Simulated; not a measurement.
Mg2SnO4 (Fd-3m) from a database of computed structures at its r2SCAN geometry, run in a PAW code at 3 levels of theory. Non-magnetic throughout; all numbers are computed.

The PBE+SOC input:
```yaml
crystal:
  lattice:
    - [0.0, 4.2859073689, 4.2859073689]
    - [4.2859073689, 0.0, 4.2859073689]
    - [4.2859073689, 4.2859073689, 0.0]
  atoms:
    - { symbol: Mg, position: [0.625, 0.625, 0.125] }
    - { symbol: Mg, position: [0.625, 0.625, 0.625] }
    - { symbol: Mg, position: [0.125, 0.625, 0.625] }
    - { symbol: Mg, position: [0.625, 0.125, 0.625] }
    - { symbol: Sn, position: [0.25, 0.25, 0.25] }
    - { symbol: Sn, position: [0.0, 0.0, 0.0] }
    - { symbol: O, position: [0.3825746684, 0.8522759949, 0.3825746684] }
    - { symbol: O, position: [0.8522759949, 0.3825746684, 0.3825746684] }
    - { symbol: O, position: [0.3825746684, 0.3825746684, 0.3825746684] }
    - { symbol: O, position: [0.8674253316, 0.8674253316, 0.3977240051] }
    - { symbol: O, position: [0.3825746684, 0.3825746684, 0.8522759949] }
    - { symbol: O, position: [0.8674253316, 0.3977240051, 0.8674253316] }
    - { symbol: O, position: [0.3977240051, 0.8674253316, 0.8674253316] }
    - { symbol: O, position: [0.8674253316, 0.8674253316, 0.8674253316] }
kpoints:
  mp_grid: { grid: [6, 6, 6] }
  band_path:
    path:
      - [0.0, 0.0, 0.0]
      - [0.5, 0.0, 0.5]
      - [0.625, 0.25, 0.625]
      - [0.375, 0.375, 0.75]
      - [0.5, 0.5, 0.5]
      - [0.5, 0.25, 0.75]
      - [-0.041667, 0.0, 0.041667]
    npoints: 1
hamiltonian:
  xc: pbe
scf:
  occupations: { method: fixed }
  n_extra_bands: 14
magnetization:
  noncollinear: true
  spin_orbit: true
output:
  forces: true
  stress: true
  eigenvalues: true
```

Main results, then, where recorded, the levels near the gap in eV from the Fermi energy (columns number the bands from 0), one row a point of the path (Γ, X, U, K, L, W, K–Γ (0.89)):
```
Crystal: 14 atoms, lattice volume = 157.456 Å³
Symmetry: 48 space group operations + 48 with time reversal
Magnetic group: BNS 227.129 (UNI 1631)
```
```
Basis set: ecut = 420 eV, 3119 PW (Γ)
Bands: 130, of which v1, the nominal top of the filled ones, is band 116 counted from 1 (115 counted from 0)
k-points: 16 of 216
Free energy (F): -24298.856501 eV
Fermi energy:    7.561201 eV
--- Forces (eV/Å), atoms counted from 1 ---
  atom   1  Mg      0.00000      0.00000      0.00000
  atom   2  Mg      0.00000      0.00000      0.00000
  atom   3  Mg      0.00000      0.00000      0.00000
  atom   4  Mg      0.00000      0.00000      0.00000
  atom   5  Sn      0.00000      0.00000      0.00000
  atom   6  Sn      0.00000      0.00000      0.00000
  atom   7  O     -0.13380      0.13380    -0.13380
  atom   8  O       0.13380    -0.13380    -0.13380
  atom   9  O       0.13380      0.13380      0.13380
  atom  10  O       0.13380      0.13380    -0.13380
  atom  11  O     -0.13380    -0.13380      0.13380
  atom  12  O       0.13380    -0.13380      0.13380
  atom  13  O     -0.13380      0.13380      0.13380
  atom  14  O     -0.13380    -0.13380    -0.13380
--- Stress (GPa, compression-positive) ---
        5.593998       0.000000       0.000000
        0.000000       5.593998       0.000000
        0.000000       0.000000       5.593998
  P = ⅓ Tr σ = 5.5940 GPa (55.940 kbar)
```

The PBE+SOC gap is direct at Γ: 2.15 eV.

**Question.** In the first input these blocks are replaced (the band path and keys that only write files left aside):
```yaml
hamiltonian:
  xc: r2scan
scf:
  occupations: { method: fixed }
  n_extra_bands: 7
```
(magnetization left out)
What comes out?

**Answer.**
```
Basis set: ecut = 500 eV, 4015 PW (Γ)
Bands: 65, of which v1, the nominal top of the filled ones, is band 58 counted from 1 (57 counted from 0)
k-points: 16 of 216
Free energy (F): -24345.397179 eV
Fermi energy:    7.132289 eV
--- Forces (eV/Å), atoms counted from 1 ---
  atom   1  Mg      0.00000      0.00000      0.00000
  atom   2  Mg      0.00000      0.00000      0.00000
  atom   3  Mg      0.00000      0.00000      0.00000
  atom   4  Mg      0.00000      0.00000      0.00000
  atom   5  Sn      0.00000      0.00000      0.00000
  atom   6  Sn      0.00000      0.00000      0.00000
  atom   7  O       0.00026    -0.00026      0.00026
  atom   8  O     -0.00026      0.00026      0.00026
  atom   9  O     -0.00026    -0.00026    -0.00026
  atom  10  O     -0.00026    -0.00026      0.00026
  atom  11  O       0.00026      0.00026    -0.00026
  atom  12  O     -0.00026      0.00026    -0.00026
  atom  13  O       0.00026    -0.00026    -0.00026
  atom  14  O       0.00026      0.00026      0.00026
--- Stress (GPa, compression-positive) ---
        0.015584       0.000000       0.000000
        0.000000       0.015584       0.000000
        0.000000       0.000000       0.015584
  P = ⅓ Tr σ = 0.0156 GPa (0.156 kbar)
```
```tsv
band_53	band_54	band_55	band_56	band_57	band_58	band_59	band_60
-0.365	-0.365	0.000	0.000	0.000	2.728	4.852	7.115
-0.759	-0.568	-0.568	-0.337	-0.337	5.142	5.142	7.797
-0.709	-0.619	-0.549	-0.535	-0.240	5.090	5.201	7.303
-0.709	-0.619	-0.549	-0.535	-0.240	5.090	5.201	7.303
-0.682	-0.258	-0.258	-0.240	-0.240	4.584	4.891	7.613
-0.824	-0.461	-0.461	-0.448	-0.448	5.192	5.192	7.459
-0.378	-0.371	-0.087	-0.012	-0.001	2.818	4.888	7.137
```
r2SCAN gives a direct gap of 2.73 eV at Γ. The mean stress is close to zero (0.02 GPa).

**Question.** Another run on the same cell gave
```
Basis set: ecut = 420 eV, 3119 PW (Γ)
Bands: 65, of which v1, the nominal top of the filled ones, is band 58 counted from 1 (57 counted from 0)
k-points: 8 of 64
hybrid outer 1: dexx = +4.215e-2 eV, tail = 2.29e-4 eV
hybrid outer 2: dexx = +1.520e-6 eV, tail = 7.37e-8 eV, Δε = 2.88e-3 eV, ΔF = 6.34e-3 eV/Å
Free energy (F): -24302.663620 eV
Fermi energy:    6.328899 eV
--- Forces (eV/Å), atoms counted from 1 ---
  atom   1  Mg      0.00000      0.00000      0.00000
  atom   2  Mg      0.00000      0.00000      0.00000
  atom   3  Mg      0.00000      0.00000      0.00000
  atom   4  Mg      0.00000      0.00000      0.00000
  atom   5  Sn      0.00000      0.00000      0.00000
  atom   6  Sn      0.00000      0.00000      0.00000
  atom   7  O       0.12265    -0.12265      0.12265
  atom   8  O     -0.12265      0.12265      0.12265
  atom   9  O     -0.12265    -0.12265    -0.12265
  atom  10  O     -0.12265    -0.12265      0.12265
  atom  11  O       0.12265      0.12265    -0.12265
  atom  12  O     -0.12265      0.12265    -0.12265
  atom  13  O       0.12265    -0.12265    -0.12265
  atom  14  O       0.12265      0.12265      0.12265
--- Stress (GPa, compression-positive) ---
       -0.666310       0.000000       0.000000
        0.000000      -0.666310       0.000000
        0.000000       0.000000      -0.666310
  P = ⅓ Tr σ = -0.6663 GPa (-6.663 kbar)
```
```tsv
band_53	band_54	band_55	band_56	band_57	band_58	band_59	band_60
-0.429	-0.429	0.000	0.000	0.000	3.773	6.001	8.139
-0.801	-0.631	-0.631	-0.404	-0.404	6.347	6.347	8.892
-0.758	-0.691	-0.625	-0.615	-0.281	6.303	6.409	8.350
-0.758	-0.691	-0.625	-0.615	-0.281	6.303	6.409	8.350
-0.772	-0.286	-0.286	-0.283	-0.283	5.753	6.034	8.687
-0.910	-0.516	-0.516	-0.510	-0.510	6.411	6.411	8.520
-0.444	-0.436	-0.086	-0.013	-0.001	3.860	6.041	8.162
```
Which level of theory and mesh gave it?

**Answer.** It is HSE06, judged by the exchange loop and the size of the gap (a near hybrid could fit too), on 4×4×4; the blocks that differ from the first input, but for the band path:
```yaml
kpoints:
  mp_grid: { grid: [4, 4, 4] }
hamiltonian:
  xc: hse06
scf:
  occupations: { method: fixed }
  n_extra_bands: 7
```
(magnetization left out)
With HSE06 the gap is 3.77 eV and direct, at Γ. With the atoms held, the mean pressure is -0.7 GPa (compression positive). The stress of a hybrid is loosely converged here.

The hybrids run on coarser meshes, which limits their stresses and small splittings of levels.

Totals of different functionals, or with and without spin-orbit coupling, can't be compared.

Only the levels marked +SOC include spin-orbit coupling.

The meshes of the hybrids are coarse, so their gaps aren't converged to the digits shown.

Cost: 6 timed runs behind this (inputs of 14 atoms) took 6.5 to 66 s of wall time each (median 10 s), on one NVIDIA H100 GPU, with 2 threads of AMD EPYC 7R13 (Zen 3). For example: PBE band structure, 6.5 s; PBE relaxation, 8.7 s; r2SCAN single point, 12 s; r2SCAN relaxation, 15 s; HSE06 single point, 66 s. This isn't a like-for-like benchmark. The hosts were shared with other jobs. The program was a development build.
